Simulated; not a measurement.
# Trial inputs on WSe2

All trials start from this input:

```yaml
crystal:
  lattice:
    - [3.3179375931, 0.0, 0.0]
    - [-1.6589687966, 2.8734182438, 0.0]
    - [0.0, 0.0, 16.65814242]
  atoms:
    - { symbol: W, position: [0.0, 0.0, 0.0] }
    - { symbol: Se, position: [0.33333333, 0.66666667, 0.09978652] }
    - { symbol: Se, position: [0.33333333, 0.66666667, 0.90021348] }
basis:
  ecutwfc: 420
kpoints:
  mp_grid: { grid: [6, 6, 1] }
hamiltonian:
  xc: pbe
scf:
  occupations: { method: gaussian, width: 0.1 }
output:
  forces: true
  stress: true
  eigenvalues: true
```

Command:

```bash
dft run input.yaml --threads 1 --pin off --max-ram 1331MiB --backend cpu --events-out ev --progress --plain --runs-dir out
```

The run converges in 7 SCF iterations on 7 irreducible k-points: pressure 0.61 GPa, largest force 0.296 eV/Å, gap on the sampled k-points 1.52 eV.

The inputs are trials, many of them unsound on purpose. Their numbers show the effect of the settings and aren't properties of the material. Each trial's input is given as a difference from the reference's; energies are extrapolated to zero smearing where there is one, and pressure is positive in compression.

Trial 1:

```diff
 hamiltonian:
+  hubbard:
+    sites: [{ species: W, l: d, u_eff: 1.5 }]
+    projectors: ortho-atomic
 scf:
-  occupations: { method: gaussian, width: 0.1 }
+  occupations: { method: explicit }
+  max_iter: 52
```

The program refuses the input:

```text
Error: invalid value for `scf.occupations.values`: required for method: explicit
```

Next try, with these keys changed back:

```diff
 scf:
-  occupations: { method: explicit }
+  occupations: { method: gaussian, width: 0.1 }
```

The run converges in 8 SCF iterations on 7 irreducible k-points: pressure 0.63 GPa, largest force 0.297 eV/Å, gap on the sampled k-points 1.47 eV. Under a U the state reached may not be the lowest.

Trial 2:

```diff
 kpoints:
-  mp_grid: { grid: [6, 6, 1] }
+  mp_grid: { grid: [1, 4, 2] }
 hamiltonian:
-  xc: pbe
+  xc: rpbe
+  dispersion: d4
 scf:
+  max_iter: 100
```

The run converges in 9 SCF iterations on 6 irreducible k-points: pressure 0.81 GPa, largest force 0.873 eV/Å, gap on the sampled k-points 2.14 eV. It warns that the mesh lowers the symmetry. Forces of RPBE on these PAW sets can be off by 10 %.

Trial 3:

```diff
 crystal:
   atoms:
-    - { symbol: W, position: [0.0, 0.0, 0.0] }
-    - { symbol: Se, position: [0.33333333, 0.66666667, 0.09978652] }
-    - { symbol: Se, position: [0.33333333, 0.66666667, 0.90021348] }
+    - { symbol: W, position: [0.725, 0.966, 0.941] }
+    - { symbol: Se, position: [1.0583333333, 1.6326666667, 1.04078652] }
+    - { symbol: Se, position: [1.0583333333, 1.6326666667, 1.84121348] }
 hamiltonian:
+  pseudopotentials: { kind: nc, frozen_core: stored }
 scf:
-  occupations: { method: gaussian, width: 0.1 }
+  occupations: { method: fermi_dirac, width: 5.0 }
+  convergence: { dr2_threshold: "1e-7 eV" }
+  max_iter: 83
```

The program refuses the input:

```text
Error: inconsistent input (hamiltonian.pseudopotentials.frozen_core, hamiltonian.pseudopotentials.kind): the key says how the frozen core of a PAW file is taken — remove the key, or set kind: paw or paw_fr
```

Trial 4 (origin moved):

```diff
 crystal:
   atoms:
-    - { symbol: W, position: [0.0, 0.0, 0.0] }
-    - { symbol: Se, position: [0.33333333, 0.66666667, 0.09978652] }
-    - { symbol: Se, position: [0.33333333, 0.66666667, 0.90021348] }
+    - { symbol: W, position: [0.082, 0.671, 0.723] }
+    - { symbol: Se, position: [0.4153333333, 1.3376666667, 0.82278652] }
+    - { symbol: Se, position: [0.4153333333, 1.3376666667, 1.62321348] }
+  symmetry: { detect: true }
 basis:
-  ecutwfc: 420
+  ecutwfc: 30
+  precision: f64
 kpoints:
-  mp_grid: { grid: [6, 6, 1] }
+  mp_grid: { kspacing: 0.59 }
 hamiltonian:
+  hubbard: { sites: [{ species: W, l: d, u: 3.3, j: 0.69 }] }
 scf:
+  mixing: { algorithm: anderson, beta: 0.077, preconditioner: kerker_dos }
+  max_iter: 93
```

The run converges in 49 SCF iterations on 4 irreducible k-points: pressure -1071 GPa (unreliable at so low a cutoff), largest force 895.650 eV/Å (unreliable too), no gap. It warns that the cutoff lies under the recommended one, 420 eV for these potentials; that the count of filled bands differs between k-points.

Trial 5:

```diff
 basis:
-  ecutwfc: 420
+  ecutwfc: 360
 kpoints:
-  mp_grid: { grid: [6, 6, 1] }
+  mp_grid: { grid: [3, 3, 1] }
 scf:
+  max_iter: 30
+  convergence: { dr2_threshold: "1e-10 eV" }
+magnetization:
+  spin_polarized: true
```

The run converges in 13 SCF iterations on 3 irreducible k-points: energy 0.86 meV per atom above the reference, pressure 0.50 GPa, largest force 0.099 eV/Å, gap on the sampled k-points 1.50 eV, cell moment 0.00 μB. It warns that the cutoff lies under the recommended one, 420 eV for these potentials; that no starting moments were given.

Trial 6:

```diff
 basis:
+  ecutrho_ratio: 10
 hamiltonian:
-  xc: pbe
+  xc: pbesol
 scf:
+  convergence: { dr2_threshold: "1e-9 eV" }
```

The run converges in 9 SCF iterations on 7 irreducible k-points: pressure -1.09 GPa, largest force 0.126 eV/Å, gap on the sampled k-points 1.52 eV. It warns that the SCF threshold is loose for the stress.

Trial 7:

```diff
 hamiltonian:
+  hubbard: { sites: [{ species: W, l: d, u_eff: 2.0 }] }
```

The run converges in 9 SCF iterations on 7 irreducible k-points: pressure 0.63 GPa, largest force 0.298 eV/Å, gap on the sampled k-points 1.45 eV.

Wall time of the runs with 3 atoms in the input, where recorded: PBE single point (2 runs), 5.3 s each; RPBE+D4 single point, 5.5 s; PBE+U single point (3 runs), 4.8 to 10 s each; PBEsol single point, 9.2 s. They ran on one thread (processor not recorded). The times give a sense of scale, and aren't a controlled comparison. The program was a development build.
